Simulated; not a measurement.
**Where the states of CuCl lie**

Space group P6_3mc (No. 186). a = 3.910 Å, b = 3.910 Å, c = 6.420 Å, α = 90.00°, β = 90.00°, γ = 120.00°
| atom | site | symmetry | x | y | z |
| --- | --- | --- | --- | --- | --- |
| Cu | 2b | 3m. | 0.3333 | 0.6667 | 0.0000 |
| Cl | 2b | 3m. | 0.3333 | 0.6667 | 0.3850 |

The runs use the primitive cell with vectors (3.910, 0.000, 0.000), (-1.955, 3.386, 0.000), (0.000, 0.000, 6.420) Å, to which the k mesh refers.

The geometry is COD entry 9008865, unchecked; take it as a test cell.

Method: DFT, PBEsol, all-electron LAPW, scalar-relativistic.

Settings: a Γ-centred 12×12×7 k mesh, Fermi–Dirac smearing of 0.03 eV, basis error target 1 meV/atom, no spin polarisation.

States per eV and cell, averaged over 0.4 eV, from -6.2 to 5.2 eV, with energies (bin centres) from the valence-band top; empty bins are left out. The partial columns, the largest 4 alone, are projections on Löwdin-orthogonalised atomic shells (those that the program's projection atoms carry: the occupied ones and, for some elements, an empty d or f shell; other empty shells have no column), summed over atoms of an element. Weights on diffuse s and p shells depend on that basis and aren't pure angular character.

```
E (eV)  total  Cu 3d  Cl 3p  Cu 4s  Cl 3s
  -6.1   5.71   0.20   4.49   0.96   0.03
  -5.7   3.41   0.21   2.64   0.50   0.04
  -5.3   4.17   0.36   3.62   0.12   0.01
  -4.9  11.94   1.71  10.05   0.06   0.00
  -4.5   4.77   0.76   3.96   0.01   0.00
  -1.7   2.23   2.19   0.01   0.01   0.00
  -1.3  23.87  23.30   0.22   0.09   0.05
  -0.9  12.57  11.41   0.86   0.04   0.11
  -0.5  10.08   8.32   1.54   0.07   0.04
  -0.1   1.25   0.96   0.27   0.01   0.00
   0.7   0.06   0.00   0.01   0.04   0.01
   1.1   0.14   0.01   0.02   0.09   0.02
   1.5   0.24   0.01   0.04   0.16   0.04
   1.9   0.38   0.01   0.06   0.26   0.05
   2.3   0.59   0.01   0.09   0.40   0.06
   2.7   1.10   0.01   0.16   0.71   0.09
   3.1   1.95   0.02   0.26   1.14   0.10
   3.5   1.96   0.02   0.27   1.09   0.06
   3.9   2.36   0.03   0.32   1.17   0.04
   4.3   1.21   0.01   0.20   0.67   0.01
   4.7   1.54   0.02   0.07   0.17   0.00
   5.1   4.08   0.04   0.22   0.50   0.01
```

(1) Which of the resolved shells contributes most in the top eV of the valence band?

(2) Where is the centre of the filled Cu 3d states between -14 eV and the top of the filled states?

Results:

(1) Cu 3d, with 87 % of all states there; Cl 3p follows with 11 %.

(2) -1.32 eV from the valence-band top.

The run behind this (4 atoms in its input) needed 2.5 min on one thread of Arm Neoverse V2, with a peak memory of 0.6 GiB. Launch command: `dft run input.yaml --threads 1 --pin off --max-ram 6144MiB --backend cpu --events-out ev --progress --plain --runs-dir out`. The host was shared with other jobs. The program was a development build.
